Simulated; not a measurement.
Input of a run:

The input input.yaml:

```yaml
crystal:
  lattice:
    - [2.9380209034, 0.0, 0.0]
    - [-1.4690104517, 2.5444007392, 0.0]
    - [0.0, 0.0, 2.67968]
  atoms:
    - { symbol: Mg, position: [0.0, 0.0, 0.0] }
    - { symbol: O, position: [0.3333333333, 0.6666666667, 0.5] }
kpoints:
  mp_grid: { grid: [10, 10, 10] }
  band_path:
    path:
      - [0.0, 0.0, 0.0]
      - [0.5, 0.0, 0.0]
      - [0.3333333333, 0.3333333333, 0.0]
      - [0.0, 0.0, 0.0]
      - [0.0, 0.0, 0.5]
      - [0.5, 0.0, 0.5]
      - [0.3333333333, 0.3333333333, 0.5]
      - [0.0, 0.0, 0.5]
    npoints: 10
scf:
  occupations: { method: fermi_dirac, width: 0.05 }
hamiltonian:
  xc: r2scan
  pseudopotentials: { kind: all_electron, lapw: { basis_error: 0.001 } }
output:
  forces: true
  stress: true
  eigenvalues: true
```

Potentials or basis: all-electron LAPW, scalar-relativistic.

Run with:

```sh
$ dft run input.yaml --threads 1 --pin off --max-ram 3072MiB --backend cpu --events-out ev --progress --plain --runs-dir out
```

**Question.** Estimate the band gap along the path.

**Answer.** 3.79 eV, indirect (least direct gap 4.19 eV).

**Question.** Estimate the band gap on the k mesh.

**Answer.** 3.79 eV, indirect (least direct gap 4.19 eV).

**Question.** Predict the pressure.

**Answer.** -5.3 GPa.

Stress tensor (GPa, compression positive):
```
-4.99  0.00  0.00
 0.00 -4.99  0.00
 0.00  0.00 -5.82
```

r2SCAN opens gaps a little over a GGA but as a rule still falls short of measured ones.

Run time: the r2SCAN band structure behind this (2 atoms in its input) needed 8.8 s of wall time on one thread of Intel Xeon 6975P-C (Granite Rapids), with a peak memory of 0.35 GiB. The host was shared, and the program was a development build.
